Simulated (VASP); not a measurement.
The system is TiH2.

```xyz
3
Lattice="-1.6010 1.6010 2.0839 1.6010 -1.6010 2.0839 1.6010 1.6010 -2.0839" Properties=species:S:1:pos:R:3 pbc="T T T"
Ti    0.0000    0.0000    0.0000
H     1.6010    0.0000    1.0420
H     0.0000    1.6010    1.0420
```

The cell comes from a database or a generator and needn't be the stable form of this composition.

- Program: VASP 6.6.1
- Task: relaxation of cell and atoms
- Functional: RPBE
- Potentials or basis: VASP PAW PBE potentials, release 64 (Ti_sv, H)
- Cutoff: 600 eV
- k mesh: 18 × 18 × 18
- Occupations: gaussian, width 0.1 eV
- Spin: no spin polarisation

At the start: pressure 4.3 GPa; volume 7.12 Å³/atom.

**Question.** How do energy, volume and symmetry change on relaxing?

**Answer.** Over 7 steps the energy falls by 3.1 meV/atom and the volume is 7.35 Å³/atom (+3.2 %); space group I4/mmm (No. 139, to 0.05 Å).

The path:
| step | energy change (eV) | largest force (eV/Å) | pressure (GPa) | volume (Å³) |
| --- | --- | --- | --- | --- |
| 1 | 0.0000 | 0.0000 | 4.35 | 21.37 |
| 2 | -0.0088 | 0.0000 | 0.39 | 21.97 |
| 3 | -0.0088 | 0.0000 | -0.01 | 22.03 |
| 4 | -0.0089 | 0.0000 | -0.01 | 22.04 |
| 5 | -0.0091 | 0.0000 | 0.00 | 22.04 |
| 6 | -0.0092 | 0.0000 | 0.00 | 22.05 |
| 7 | -0.0092 | 0.0000 | 0.00 | 22.05 |

Final structure:
```
Ti H
1.0
    -1.61132    1.61132    2.12319
     1.61132   -1.61132    2.12319
     1.61132    1.61132   -2.12319
Ti H
1 2
Direct
  0.00000 0.00000 0.00000
  0.25000 0.75000 0.50000
  0.75000 0.25000 0.50000
```

Caveat: the PAW data sets were made with another functional, which shifts forces and pressure a little.

The RPBE cell relaxation behind this (3 atoms in its input) took 13 min on one MPI rank of Intel Xeon Platinum 8259CL (Skylake/Cascade Lake). Launch command: `mpirun -np 1 vasp_std > vasp.out`. The host was shared with other jobs, which can slow a run.
